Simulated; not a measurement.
## GdPd3 (Pm-3m) under compression and expansion

```xyz
4
Lattice="4.0800 0.0000 0.0000 0.0000 4.0800 0.0000 0.0000 0.0000 4.0800" Properties=species:S:1:pos:R:3 pbc="T T T"
Gd    0.0000    0.0000    0.0000
Pd    0.0000    2.0400    2.0400
Pd    2.0400    0.0000    2.0400
Pd    2.0400    2.0400    0.0000
```

The reference geometry is a structure as deposited in COD; nothing is relaxed.

Common settings: PBE, 8×8×8 k mesh, Fermi–Dirac smearing of 0.05 eV. PAW means the program on its default frozen-core files; LAPW is all-electron LAPW. Site moments are integrated in spheres about the atoms, whose radii differ between the methods. Start moments of the first PAW run (μB): Gd1 7.

The cell shown is scaled evenly to other volumes, and every spin-polarised run starts from the same moments.

The search for lower states is left at its default.

| V/V₀ | Å³/atom | M PAW (μB/cell) | M LAPW (μB/cell) | largest site moment, PAW (μB) | P PAW (GPa) | P LAPW (GPa) | F − F(unpolarised), PAW (meV/atom) |
| --- | --- | --- | --- | --- | --- | --- | --- |
| 0.7 | 11.89 | 7.03 | 7.03 | 6.79 | 135.2 | 135.3 | -1817 |
| 0.76 | 12.90 | 7.02 | 7.02 | 6.83 | 88.0 | 88.1 | ? |
| 0.82 | 13.92 | 7.02 | – | 6.86 | 55.8 | – | -1902 |
| 0.88 | 14.94 | 7.01 | – | 6.88 | 33.5 | – | -1928 |
| 0.94 | 15.96 | 7.01 | – | 6.90 | 17.8 | – | ? |
| 1 | 16.98 | 7.02 | 7.02 | 6.92 | 6.8 | 6.7 | ? |
| 1.06 | 18.00 | 7.03 | – | 6.93 | -1.1 | – | -1968 |
| 1.12 | 19.02 | 7.04 | 7.04 | 6.94 | -6.7 | -6.7 | -1972 |
| 1.2 | 20.38 | 7.05 | – | 6.96 | -11.7 | – | – |

Q: What belongs in the row "1", column "F − F(unpolarised), PAW (meV/atom)"?

A: -1959.

Q: What belongs in the row "0.94", column "F − F(unpolarised), PAW (meV/atom)"?

A: -1947.

Q: What belongs in the row "0.76", column "F − F(unpolarised), PAW (meV/atom)"?

A: -1866.

The moments survive down to the smallest volume, V/V₀ = 0.7 at 135 GPa, where the largest is 6.79 μB.

Q: Fit a third-order Birch–Murnaghan equation to the PAW pressures of the magnetic runs between 0.85 and 1.11 V₀. What are the zero-pressure volume and bulk modulus?

A: V = 17.84 Å³/atom (1.050 V₀), B = 122 GPa, B′ = 4.9, with a worst miss of 0.00 GPa. Cell shape and inner coordinates are held, so these aren't the relaxed crystal's values unless symmetry fixes them.

Without U a semilocal functional puts the f levels too near the Fermi level, which can change moments and the order of magnetic states; site and cell moments are spin moments.  Spin–orbit coupling is left out although heavy atoms are present. With open f shells a run can end in a state that isn't the lowest. None of this fixes the real material's magnetic order: only patterns that fit the cell were computed, without spin fluctuations and on one mesh and smearing, with a functional that can overstate moments. Left out because it may lie on a higher state: PAW, volume scaled by 1.2, no spin polarisation.

Cost: 21 timed runs behind this (inputs of 4 atoms) needed 0.91 to 23 s of wall time each (median 3.6 s), on 2 threads of AMD EPYC 9R45 (Zen 5). Launch command: `dft run input.yaml --threads 2 --pin off --max-ram 6144MiB --backend cpu --events-out ev --progress --plain --runs-dir out`. The hosts were shared, so the times are rough. The program was a development build.
